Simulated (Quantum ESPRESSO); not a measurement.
# BiO (R3m) in Quantum ESPRESSO: notebook, part 2 of 3

Quantum ESPRESSO 7.5. The steps go on from the part before.

## 3. Phonons, PBEsol

The input, pw.in:

```
&CONTROL
  calculation = 'scf'
  prefix = 'pwscf'
  outdir = './tmp'
  pseudo_dir = './pseudo'
  tprnfor = .true.
  tstress = .true.
  disk_io = 'low'
/
&SYSTEM
  ibrav = 0
  celldm(1) = 8
  nat = 2
  ntyp = 2
  ecutwfc = 84
  nbnd = 17
  occupations = 'smearing'
  smearing = 'mv'
  degauss = 0.01469973
/
&ELECTRONS
  conv_thr = 4d-10
  electron_maxstep = 120
  mixing_beta = 0.5
/
ATOMIC_SPECIES
Bi   208.9804 Bi.upf
O     15.9990 O.upf
CELL_PARAMETERS alat
  0.4724075653426   0.2727446350226   0.7375432613283
 -0.4724075653426   0.2727446350226   0.7375432613283
  0.0000000000000  -0.5454892700451   0.7375432613283
ATOMIC_POSITIONS crystal
Bi     0.0072720000    0.0072720000    0.0072720000
O      0.2677280000    0.2677280000    0.2677280000
K_POINTS automatic
7 7 7 0 0 0
```

The input, relax.in:

```
&CONTROL
  calculation = 'vc-relax'
  prefix = 'pwscf'
  outdir = './tmp'
  pseudo_dir = './pseudo'
  tprnfor = .true.
  tstress = .true.
  disk_io = 'low'
  nstep = 40
  forc_conv_thr = 0.0001
  etot_conv_thr = 1d-06
/
&SYSTEM
  ibrav = 0
  celldm(1) = 8
  nat = 2
  ntyp = 2
  ecutwfc = 84
  nbnd = 17
  occupations = 'smearing'
  smearing = 'mv'
  degauss = 0.01469973
/
&ELECTRONS
  conv_thr = 4d-10
  electron_maxstep = 120
  mixing_beta = 0.5
/
&IONS
  ion_dynamics = 'bfgs'
/
&CELL
  cell_dynamics = 'bfgs'
  press = 0
  press_conv_thr = 0.2
/
ATOMIC_SPECIES
Bi   208.9804 Bi.upf
O     15.9990 O.upf
CELL_PARAMETERS alat
  0.4724075653426   0.2727446350226   0.7375432613283
 -0.4724075653426   0.2727446350226   0.7375432613283
  0.0000000000000  -0.5454892700451   0.7375432613283
ATOMIC_POSITIONS crystal
Bi     0.0072720000    0.0072720000    0.0072720000
O      0.2677280000    0.2677280000    0.2677280000
K_POINTS automatic
7 7 7 0 0 0
```

The input, scf2.in:

```
&CONTROL
  calculation = 'scf'
  prefix = 'pwscf'
  outdir = './tmp'
  pseudo_dir = './pseudo'
  tprnfor = .true.
  tstress = .true.
  disk_io = 'low'
/
&SYSTEM
  ibrav = 0
  celldm(1) = 8
  nat = 2
  ntyp = 2
  ecutwfc = 84
  nbnd = 17
  occupations = 'smearing'
  smearing = 'mv'
  degauss = 0.01469973
/
&ELECTRONS
  conv_thr = 1d-13
  electron_maxstep = 120
  mixing_beta = 0.5
  startingpot = 'file'
  startingwfc = 'file'
/
ATOMIC_SPECIES
Bi   208.9804 Bi.upf
O     15.9990 O.upf
CELL_PARAMETERS alat
  0.4755181840452   0.2745405515670   0.6973377306951
 -0.4755181840452   0.2745405515670   0.6973377306951
  0.0000000000000  -0.5490811031222   0.6973377306998
ATOMIC_POSITIONS crystal
Bi     0.0014375251    0.0014375251    0.0014375251
O      0.2735624749    0.2735624749    0.2735624749
K_POINTS automatic
7 7 7 0 0 0
```

The input, ph.in:

```
phonons of BiO
&INPUTPH
  prefix = 'pwscf'
  outdir = './tmp'
  tr2_ph = 1d-18
  fildyn = 'dyn'
  niter_ph = 90
  alpha_mix(1) = 0.4
/
0.0000000000 0.0000000000 0.0000000000
```

The input, dynmat.in:

```
&INPUT
  fildyn = 'dyn'
  asr = 'crystal'
  filout = 'dynmat.disp'
  fileig = 'dynmat.eig'
/
```

Potentials or basis: PseudoDojo 0.4.1 SR PBEsol standard.

Launch:

```bash
$ OMP_NUM_THREADS=1 mpirun -n 4 pw.x -nk 4 -in pw.in > pw.out
$ OMP_NUM_THREADS=1 mpirun -n 4 pw.x -nk 4 -in relax.in > relax.out
$ OMP_NUM_THREADS=1 mpirun -n 4 pw.x -nk 4 -in scf2.in > scf2.out
$ OMP_NUM_THREADS=1 mpirun -n 4 ph.x -nk 4 -in ph.in > ph.out
$ OMP_NUM_THREADS=1 mpirun -n 1 dynmat.x -in dynmat.in > dynmat.out
```

pw.out:

```text
This program is part of the open-source Quantum ESPRESSO suite
     for quantum simulation of materials; please cite
         "P. Giannozzi et al., J. Phys.:Condens. Matter 21 395502 (2009);
         "P. Giannozzi et al., J. Phys.:Condens. Matter 29 465901 (2017);
         "P. Giannozzi et al., J. Chem. Phys. 152 154105 (2020);
     in publications or presentations arising from this work. More details at

     Message from routine setup:
     using ibrav=0 with symmetry is DISCOURAGED, use correct ibrav instead

     K-points division:     npool     =       4
     Subspace diagonalization in iterative solution of the eigenvalue problem:
     a serial algorithm will be used

     G-vector sticks info
     --------------------
     sticks:   dense  smooth     PW     G-vecs:    dense   smooth      PW
     Sum        1275    1275    377                30359    30359    4921

     Using Slab Decomposition

     bravais-lattice index     =            0
     lattice parameter (alat)  =       8.0000  a.u.
     unit-cell volume          =     291.9320 (a.u.)^3
     number of atoms/cell      =            2
     number of atomic types    =            2
     number of electrons       =        21.00
     number of Kohn-Sham states=           17
     kinetic-energy cutoff     =      84.0000  Ry
     charge density cutoff     =     336.0000  Ry
     scf convergence threshold =      4.0E-10
     mixing beta               =       0.5000
     number of iterations used =            8  plain     mixing
     Exchange-correlation= PBESOL
                           (   1   4  10   8   0   0   0)

     celldm(1)=   8.000000  celldm(2)=   0.000000  celldm(3)=   0.000000
     celldm(4)=   0.000000  celldm(5)=   0.000000  celldm(6)=   0.000000

     crystal axes: (cart. coord. in units of alat)
               a(1) = (   0.472408   0.272745   0.737543 )
               a(2) = (  -0.472408   0.272745   0.737543 )
               a(3) = (   0.000000  -0.545489   0.737543 )

     reciprocal axes: (cart. coord. in units 2 pi/alat)
               b(1) = (  1.058408  0.611072  0.451951 )
               b(2) = ( -1.058408  0.611072  0.451951 )
               b(3) = (  0.000000 -1.222144  0.451951 )

     PseudoPot. # 1 for Bi read from file:
     Bi.upf
     Pseudo is Norm-conserving + core correction, Zval = 15.0
     Generated using ONCVPSP code by D. R. Hamann
     Using radial grid of 1472 points,  6 beta functions with:
                l(1) =   0
                l(2) =   0
                l(3) =   1
                l(4) =   1
                l(5) =   2
                l(6) =   2

     PseudoPot. # 2 for O  read from file:
     O.upf
     Pseudo is Norm-conserving + core correction, Zval =  6.0
     Generated using ONCVPSP code by D. R. Hamann
     Using radial grid of  936 points,  5 beta functions with:
                l(1) =   0
                l(2) =   0
                l(3) =   1
                l(4) =   1
                l(5) =   2

     atomic species   valence    mass     pseudopotential
     Bi               15.00   208.98040     Bi( 1.00)
     O                 6.00    15.99900     O ( 1.00)

      6 Sym. Ops. (no inversion) found

   Cartesian axes

     site n.     atom                  positions (alat units)
         1        Bi     tau(   1) = (  -0.0000000   0.0000000   0.0160902  )
         2        O      tau(   2) = (   0.0000000   0.0000000   0.5923829  )

     number of k points=    44  Marzari-Vanderbilt smearing, width (Ry)=  0.0147
                       cart. coord. in units 2pi/alat
        k(    1) = (   0.0000000   0.0000000   0.0000000), wk =   0.0058309
        k(    2) = (   0.0000000  -0.1745921   0.0645644), wk =   0.0349854
        k(    3) = (   0.0000000  -0.3491841   0.1291288), wk =   0.0349854
        k(    4) = (   0.0000000  -0.5237762   0.1936932), wk =   0.0349854
        k(    5) = (  -0.1512012  -0.0872960   0.1291288), wk =   0.0349854
        k(    6) = (  -0.1512012  -0.2618881   0.1936932), wk =   0.0699708
[... 36 lines left out ...]
        k(   43) = (  -0.0000000  -0.0000000   0.5810797), wk =   0.0116618
        k(   44) = (  -0.0000000   1.0475524   0.1936932), wk =   0.0349854

     Dense  grid:    30359 G-vectors     FFT dimensions: (  45,  45,  45)

     Initial potential from superposition of free atoms

     starting charge      20.9992, renormalised to      21.0000
     Starting wfcs are   13 randomized atomic wfcs +    4 random wfcs

     Self-consistent Calculation

     iteration #  1     ecut=    84.00 Ry     beta= 0.50
     Davidson diagonalization with overlap
     ethr =  1.00E-02,  avg # of iterations =  5.9

     total energy              =    -196.45786963 Ry
     estimated scf accuracy    <       0.64196879 Ry

     iteration #  2     ecut=    84.00 Ry     beta= 0.50
     Davidson diagonalization with overlap
     ethr =  3.06E-03,  avg # of iterations =  2.1

     total energy              =    -196.56065411 Ry
     estimated scf accuracy    <       1.04707371 Ry

     iteration #  3     ecut=    84.00 Ry     beta= 0.50
     Davidson diagonalization with overlap
     ethr =  3.06E-03,  avg # of iterations =  2.0
[... 36 lines left out ...]
     total energy              =    -196.73818365 Ry
     estimated scf accuracy    <       0.00000002 Ry

     iteration #  9     ecut=    84.00 Ry     beta= 0.50
     Davidson diagonalization with overlap
     ethr =  8.27E-11,  avg # of iterations =  2.1

     total energy              =    -196.73818365 Ry
     estimated scf accuracy    <          9.4E-10 Ry

     iteration # 10     ecut=    84.00 Ry     beta= 0.50
     Davidson diagonalization with overlap
     ethr =  4.46E-12,  avg # of iterations =  2.2

     End of self-consistent calculation

          k = 0.0000 0.0000 0.0000 (  3761 PWs)   bands (ev):

   -13.8104 -13.8104 -13.7949 -13.7696 -13.7696  -9.6186  -0.4029   5.5647
     5.5647   5.8248  11.9973  11.9973  12.3031  15.2122  19.9316  19.9316
    20.3379

          k = 0.0000-0.1746 0.0646 (  3789 PWs)   bands (ev):

   -13.8219 -13.8058 -13.7907 -13.7691 -13.7681  -9.4988  -0.6075   5.4554
     5.5865   5.7251  11.0138  12.1740  12.3373  16.5446  19.2677  19.3110
    19.8173

          k = 0.0000-0.3492 0.1291 (  3800 PWs)   bands (ev):

   -13.8498 -13.8006 -13.7880 -13.7626 -13.7558  -9.2080  -1.0922   5.2289
     5.4742   5.5296  10.2020  12.4044  12.5053  16.8691  18.8346  19.6074
    20.2396

          k = 0.0000-0.5238 0.1937 (  3798 PWs)   bands (ev):
[... 95 lines left out ...]
          k = 0.0000 0.6984-0.0646 (  3784 PWs)   bands (ev):

   -13.8777 -13.7903 -13.7894 -13.7537 -13.7465  -8.8506  -1.5467   4.3046
     4.9228   6.3414  10.1956  11.4727  12.7828  17.3300  18.8832  19.1490
    21.8180

          k = 0.0000 0.5238-0.0000 (  3799 PWs)   bands (ev):

   -13.8735 -13.7886 -13.7872 -13.7562 -13.7513  -8.9487  -1.4428   4.5720
     4.8543   6.3844  10.0920  11.6683  12.7435  16.9800  19.0297  19.9194
    21.3060

          k = 0.0000 0.3492 0.0646 (  3804 PWs)   bands (ev):

   -13.8555 -13.7892 -13.7830 -13.7692 -13.7592  -9.2263  -1.0346   4.9969
     5.1065   6.2658  10.0161  12.1777  12.5154  16.8572  18.5692  20.4833
    21.3626

          k =-0.1512-0.0873 0.3228 (  3788 PWs)   bands (ev):

   -13.8552 -13.7868 -13.7866 -13.7730 -13.7563  -9.2080  -0.8769   4.9857
     4.9897   6.1383   9.8732  12.2396  12.3361  16.6623  18.2917  20.6368
    21.1748

          k =-0.1512-0.2619 0.3874 (  3792 PWs)   bands (ev):

   -13.8773 -13.7870 -13.7781 -13.7671 -13.7481  -8.9781  -1.1932   4.3316
     4.8713   6.5871   9.5343  11.7919  12.6779  16.3985  19.0879  20.3297
    22.0109

          k =-0.1512 0.7857-0.0000 (  3794 PWs)   bands (ev):
[... 59 lines left out ...]
          k = 0.0000-0.0000 0.3874 (  3761 PWs)   bands (ev):

   -13.8484 -13.7964 -13.7964 -13.7593 -13.7593  -9.1818  -0.8497   5.2233
     5.2233   5.3447  10.2726  12.2003  12.2003  16.6375  19.1677  19.1677
    20.4380

          k = 0.0000-0.1746 0.4520 (  3780 PWs)   bands (ev):

   -13.8655 -13.7929 -13.7896 -13.7627 -13.7492  -9.0066  -1.0682   4.3223
     5.1541   6.0057  10.1569  11.6329  12.3933  17.3810  18.6617  19.0193
    21.7134

          k = 0.0000 0.8730 0.0646 (  3782 PWs)   bands (ev):

   -13.8809 -13.7883 -13.7726 -13.7628 -13.7540  -8.7998  -1.3717   3.7559
     4.8505   6.7154  10.3334  10.7090  12.7168  17.0184  19.2355  19.8537
    22.1419

          k = 0.0000 0.6984 0.1291 (  3787 PWs)   bands (ev):

   -13.8950 -13.7841 -13.7649 -13.7596 -13.7528  -8.7250  -1.5555   3.8471
     4.5622   7.0124   9.6635  11.2686  12.9206  15.9677  20.1048  20.5929
    22.2088

          k =-0.1512-0.0873 0.5165 (  3784 PWs)   bands (ev):

   -13.8783 -13.7934 -13.7882 -13.7579 -13.7422  -8.9158  -1.1497   4.3081
     4.8427   6.0715  10.0167  11.7813  12.3850  16.7594  18.5407  20.2996
    21.4373

          k =-0.1512 0.9603 0.1291 (  3785 PWs)   bands (ev):

   -13.8887 -13.7911 -13.7767 -13.7582 -13.7441  -8.7674  -1.3441   3.8138
     4.5990   6.7481  10.0060  11.0441  12.6664  16.6328  19.1485  20.3135
    22.4129

          k =-0.1512 0.7857 0.1937 (  3795 PWs)   bands (ev):
[... 11 lines left out ...]
          k =-0.0000-0.0000 0.5811 (  3774 PWs)   bands (ev):

   -13.8776 -13.7984 -13.7984 -13.7436 -13.7436  -8.9071  -1.1374   4.8426
     5.0543   5.0543  10.3077  12.1990  12.1990  16.2820  19.4797  19.4797
    20.4937

          k =-0.0000 1.0476 0.1937 (  3794 PWs)   bands (ev):

   -13.8834 -13.7959 -13.7905 -13.7471 -13.7440  -8.8182  -1.2398   4.0051
     4.9141   5.9906  10.3146  11.4679  12.3818  17.0458  18.6946  19.6329
    21.6645

     the Fermi energy is     9.9038 ev

!    total energy              =    -196.73818365 Ry
     estimated scf accuracy    <          4.5E-11 Ry
     smearing contrib. (-TS)   =      -0.00069011 Ry
     internal energy E=F+TS    =    -196.73749354 Ry

     The total energy is F=E-TS. E is the sum of the following terms:
     one-electron contribution =     -62.01988672 Ry
     hartree contribution      =      43.72960143 Ry
     xc contribution           =     -51.04585335 Ry
     ewald contribution        =    -127.40135491 Ry

     convergence has been achieved in  10 iterations

     Forces acting on atoms (cartesian axes, Ry/au):

     atom    1 type  1   force =     0.00000000    0.00000000    0.00075608
     atom    2 type  2   force =    -0.00000000   -0.00000000   -0.00075608

     Total force =     0.001069     Total SCF correction =     0.000003

     Computing stress (Cartesian axis) and pressure

          total   stress  (Ry/bohr**3)                   (kbar)     P=      -26.71
  -0.00017975   0.00000000   0.00000000          -26.44        0.00        0.00
  -0.00000000  -0.00017975   0.00000000           -0.00      -26.44        0.00
   0.00000000   0.00000000  -0.00018518            0.00        0.00      -27.24

=------------------------------------------------------------------------------=
   JOB DONE.
=------------------------------------------------------------------------------=
```

Run time: 8.2 min. Hardware: 4 MPI ranks of Arm Neoverse V1, shared host; peak memory 0.36 GiB.

Results:

```yaml
Free_energy: -2676.7732 eV
Relaxed_volume: 20.72 Å³/atom
Relaxed_cell: a = 3.757 Å, b = 3.757 Å, c = 3.757 Å, α = 64.79°, β = 64.79°, γ = 64.79°
Space_group_after_relaxing_to_0.05_Å: R3m (No. 160)
Pressure_after_relaxing: 0.0 GPa
Band_gap_on_the_k_mesh: none (metal or under the smearing width)
Highest_phonon_frequency_at_Γ: 180 cm⁻¹
```

Step by step:
| step | energy change (eV) | largest force (eV/Å) | pressure (GPa) | volume (Å³) |
| --- | --- | --- | --- | --- |
| 1 | 0.0000 | 0.0194 | -2.67 | 43.26 |
| 2 | -0.0079 | 0.0120 | -1.62 | 42.67 |
| 3 | -0.0121 | 0.0012 | 0.01 | 41.85 |
| 4 | -0.0122 | 0.0027 | 0.01 | 41.85 |
| 5 | -0.0122 | 0.0043 | 0.01 | 41.84 |
| 6 | -0.0122 | 0.0064 | 0.01 | 41.84 |
| 7 | -0.0123 | 0.0095 | 0.00 | 41.84 |
| 8 | -0.0124 | 0.0139 | 0.00 | 41.83 |
| 9 | -0.0125 | 0.0198 | 0.00 | 41.83 |
| 10 | -0.0126 | 0.0278 | 0.00 | 41.81 |
| 11 | -0.0127 | 0.0379 | -0.01 | 41.79 |
| 12 | -0.0128 | 0.0427 | -0.02 | 41.78 |
| 13 | -0.0129 | 0.0450 | -0.03 | 41.75 |
| 14 | -0.0131 | 0.0444 | -0.04 | 41.70 |
| 15 | -0.0135 | 0.0378 | -0.05 | 41.62 |
| 16 | -0.0138 | 0.0197 | -0.06 | 41.47 |
| 17 | -0.0139 | 0.0088 | -0.01 | 41.43 |
| 18 | -0.0139 | 0.0005 | 0.01 | 41.44 |
| 19 | -0.0139 | 0.0001 | 0.00 | 41.44 |

Final structure:
```cif
data_structure
_symmetry_space_group_name_H-M 'P 1'
_symmetry_Int_Tables_number 1
_cell_length_a 3.7574
_cell_length_b 3.7574
_cell_length_c 3.7574
_cell_angle_alpha 64.790
_cell_angle_beta 64.790
_cell_angle_gamma 64.790
_cell_volume 41.44
loop_
_atom_site_label
_atom_site_type_symbol
_atom_site_fract_x
_atom_site_fract_y
_atom_site_fract_z
_atom_site_occupancy
Bi1 Bi 0.00144 0.00144 0.00144 1
O1 O 0.27356 0.27356 0.27356 1
```

Levels at points of the mesh, in eV from the Fermi level:
```csv
k point,band 8,band 9,band 10,band 11,band 12,band 13
"(0.00, 0.00, 0.00)",-4.44,-4.44,-4.00,2.15,2.15,3.05
```

Phonon frequencies in cm⁻¹ (negative: imaginary):
```tsv
q point	frequencies
(0.000, 0.000, 0.000)	1 1 2 156 156 180
```

Optical modes at Γ, degenerate ones joined:
```
cm⁻¹  components  symmetry     active in
 156           2         E  IR and Raman
 180           1        A1  IR and Raman
```

Caveat: the mesh is thin for the phonons of a metal; spin-orbit coupling is left out, which moves the levels of the heavy elements; an odd number of electrons without spin polarisation forces a metal; a magnetic or distorted state may lie lower.

[end of part 2 of 3]
